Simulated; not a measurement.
The system is VS.

```
V S
1.0
     3.34000    0.00000    0.00000
    -1.67000    2.89252    0.00000
     0.00000    0.00000    5.78500
V S
2 2
Cartesian
  0.0000 0.0000 2.8925
  0.0000 0.0000 0.0000
  1.6700 0.9642 4.3388
  0.0000 1.9283 1.4463
```

| Item | Value |
| --- | --- |
| Program | unnamed code |
| Task | single point |
| Functional | PBE |
| Potentials or basis | built-in PAW |
| Cutoff | 420 eV (not typed: the program's choice for these potentials) |
| k mesh | 9 × 9 × 5 |
| Occupations | fermi-dirac, width 0.05 eV |
| Spin | collinear spin, ferromagnetic start |
| Starting moments | [2.0, 2.0, 0.0, 0.0] μB |

On this cell: pressure -3.8 GPa; largest force under 0.003 eV/Å; net moment 0.00 μB per cell; band gap on the k mesh none (metal or under the smearing width).

The same run follows on a disturbed copy (atoms moved at random, drawn with an rms of 0.05 Å):

```
V S
1.0
     3.34000    0.00000    0.00000
    -1.67000    2.89252    0.00000
     0.00000    0.00000    5.78500
V S
2 2
Direct
  0.02356 0.99368 0.50232
  0.98849 0.00027 0.99602
  0.65406 0.31323 0.75145
  0.34683 0.66390 0.24906
```

**Question.** What does the disturbed cell give?

**Answer.** The energy (extrapolated to zero smearing) moves by +13.1 meV/atom; pressure -3.2 GPa; largest force 0.587 eV/Å; net moment 0.00 μB per cell; band gap on the k mesh none (metal or under the smearing width).

Forces in eV/Å, atoms in the order of the input:
```
V   -0.469 -0.125 -0.297
V    0.375 -0.199  0.253
S    0.354  0.461 -0.083
S   -0.261 -0.137  0.126
```

Stress tensor (GPa, compression positive):
```
-7.42  0.82  0.41
 0.82 -9.72 -0.05
 0.41 -0.05  7.45
```

Caveats: the starting moments weren't kept.

Run times: of two timed runs behind this (PBE single point; inputs of 4 atoms), the shorter took 9.1 s of wall time and the longer 61 s, on 2 threads of Intel Xeon at 2.7 GHz. Launch command: `dft run input.yaml --threads 2 --pin off --max-ram 5120MiB --backend cpu --events-out ev --progress --plain --runs-dir out`. The hosts were shared, so the times are rough. The program was a development build.
